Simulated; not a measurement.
# CaSnO3: a trial structure relaxed

Where does this trial cell of CaSnO3 go when cell and atoms are let free?

Computed with an electronic-structure code (DFT PBE, scalar-relativistic, plane waves, PAW, unless a step's input says otherwise).

## (1) The starting structure

Symmetry: Pm-3m, No. 221, cubic system. Conventional cell: a = 4.347 Å, b = 4.347 Å, c = 4.347 Å, α = 90.00°, β = 90.00°, γ = 90.00°. Ca (site symmetry m-3m) is surrounded by 12 O at 3.07 Å. Sn (site symmetry m-3m) has 6 O at 2.17 Å as nearest neighbours. O (site symmetry 4/mmm) has 2 Sn at 2.17 Å and 4 Ca at 3.07 Å as nearest neighbours.

Coordinates:

```
Ca Sn O
1.0
     4.34725    0.00000    0.00000
     0.00000    4.34725    0.00000
     0.00000    0.00000    4.34725
Ca Sn O
1 1 3
Direct
  0.00000 0.00000 0.00000
  0.50000 0.50000 0.50000
  0.50000 0.50000 0.00000
  0.50000 0.00000 0.50000
  0.00000 0.50000 0.50000
```

A structure generator made this guess: species swapped into a database cell of Er3AlN (Pm-3m, No. 221), with O on the Er sites, Ca on the Al sites and Sn on the N sites. Lengths come from tabulated atomic sizes and are only a guess.

## (2) The guess as it stands, on a coarse mesh

input.yaml reads:

```yaml
crystal:
  lattice:
    - [4.34724629, 0.0, 0.0]
    - [0.0, 4.34724629, 0.0]
    - [0.0, 0.0, 4.34724629]
  atoms:
    - { symbol: Ca, position: [0.0, 0.0, 0.0] }
    - { symbol: Sn, position: [0.5, 0.5, 0.5] }
    - { symbol: O, position: [0.5, 0.5, 0.0] }
    - { symbol: O, position: [0.5, 0.0, 0.5] }
    - { symbol: O, position: [0.0, 0.5, 0.5] }
basis:
  ecutwfc: 420
kpoints:
  mp_grid: { grid: [4, 4, 4] }
hamiltonian:
  xc: pbe
scf:
  occupations: { method: gaussian, width: 0.1 }
  lower_state_search: "off"
output:
  forces: true
  stress: true
  eigenvalues: true
```

On the command line:

```console
$ dft run input.yaml --threads 1 --pin off --max-ram 2560MiB --backend cpu --events-out ev --progress --plain --runs-dir out
```

Output, shortened:

```text
Warning: RAYON_NUM_THREADS=1 ignored (pool sized by the plan → 1); use --threads N
[...]
Pseudopotentials: kind: paw
Pseudopotential: Ca, paw, valence charge 10, recommended cutoff 420 eV (normal), Ca.paw
Pseudopotential: Sn, paw, valence charge 14, recommended cutoff 420 eV (normal), Sn.paw
Pseudopotential: O, paw, valence charge 6, recommended cutoff 420 eV (normal), O.paw
Functional definition: PBE
[...]
Crystal: 5 atoms, lattice volume = 82.157 Å³
Basis set: ecut = 420 eV, 1575 PW (Γ), exchange–correlation on 60×60×60 points (8 copies of the dense FFT grid, shifted against one another)
Bands: 26, of which v1, the nominal top of the filled ones, is band 21 counted from 1 (20 counted from 0)
Symmetry: 48 space group operations
[...]
SCF converged after 6 iterations
Free energy (F): -9545.134700 eV
[...]
E sigma→0 (E₀):  -9545.132729 eV
Entropy (-TS):   -0.003941 eV (-0.788 meV/atom)
Fermi energy:    6.254060 eV
[...]
--- Forces (eV/Å), atoms counted from 1 ---
  atom   1  Ca    -0.00000000     0.00000000     0.00000000
  atom   2  Sn     0.00000000    -0.00000000    -0.00000000
  atom   3  O      0.00000000    -0.00000000     0.00000000
  atom   4  O      0.00000000    -0.00000000     0.00000000
  atom   5  O      0.00000000     0.00000000     0.00000000
[...]
--- Stress (GPa, compression-positive) ---
      -18.068672       0.000000       0.000000
        0.000000     -18.068672      -0.000000
        0.000000      -0.000000     -18.068672
  P = ⅓ Tr σ = -18.0687 GPa (-180.687 kbar)
--- Band table (eV; the first three rows and the last of 10) ---
[... band rows left out ...]
[...]
```

Run time: 1.5 s. Hardware: 1 thread of AMD EPYC 7R43 (Zen 3), shared host; peak memory 0.38 GiB.

From the probe: pressure -18.1 GPa, largest force 0.00 eV/Å, gap on this mesh none (metal). A guess like this is first relaxed loosely on the coarse mesh.

[end of part 1 of 3]
